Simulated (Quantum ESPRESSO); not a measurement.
Crystal: HfS2.

```
Hf S
1.0
     3.63966    0.00000    0.00000
    -1.81983    3.15204    0.00000
     0.00000    0.00000    6.05556
Hf S
1 2
Cartesian
  0.0000 0.0000 0.0000
  0.0000 2.1014 1.4294
  1.8198 1.0507 4.6262
```

The cell is a database's computed one.

| Quantity | Value |
| --- | --- |
| Program | Quantum ESPRESSO 7.5 |
| Task | Hubbard U by linear response |
| Functional | LDA |
| Potentials or basis | PseudoDojo 0.4.1 SR LDA standard |
| Cutoff | 789 eV |
| Density cutoff | 3157 eV |
| k mesh | 6 × 6 × 4 |
| Occupations | fermi-dirac, width 0.05 eV |
| Spin | no spin polarisation |
| Hubbard terms | Hf d U = 0.0001 eV |
| Start of the occupations | default |
| Hubbard projectors | atomic |
| Form of the LDA correlation | PW92 |
| Mixing beta | 0.3 |
| Most SCF iterations | 120 |
| SCF threshold | 6e-10 Ry |
| q mesh | 2 × 2 × 2 |

The first run showed a gap, so the response started from a second, tighter run with fixed occupations.

**Question.** What Hubbard parameters does linear response give?

**Answer.** U = 1.54 eV on Hf 5d. The values belong to these projectors, potentials and this ground state, and don't carry over to other codes.

Hubbard U from linear response:
```csv
site,manifold,U (eV)
1,Hf-5d,1.54
```
On the first site the bare response is -0.619 and the screened one -0.316 eV⁻¹.

Eigenvalues of the final occupation matrices:
| site | spin | trace | eigenvalues |
| --- | --- | --- | --- |
| Hf 1 5d | each | 2.48 | 0.38 0.41 0.41 0.64 0.64 |

Caveat: spin-orbit coupling is left out, which moves the levels of the heavy elements.

Run time: the Quantum ESPRESSO run behind this (3 atoms in its input) took 11 min of wall time on one thread of Arm Neoverse V2. The host was shared, so the time is rough.
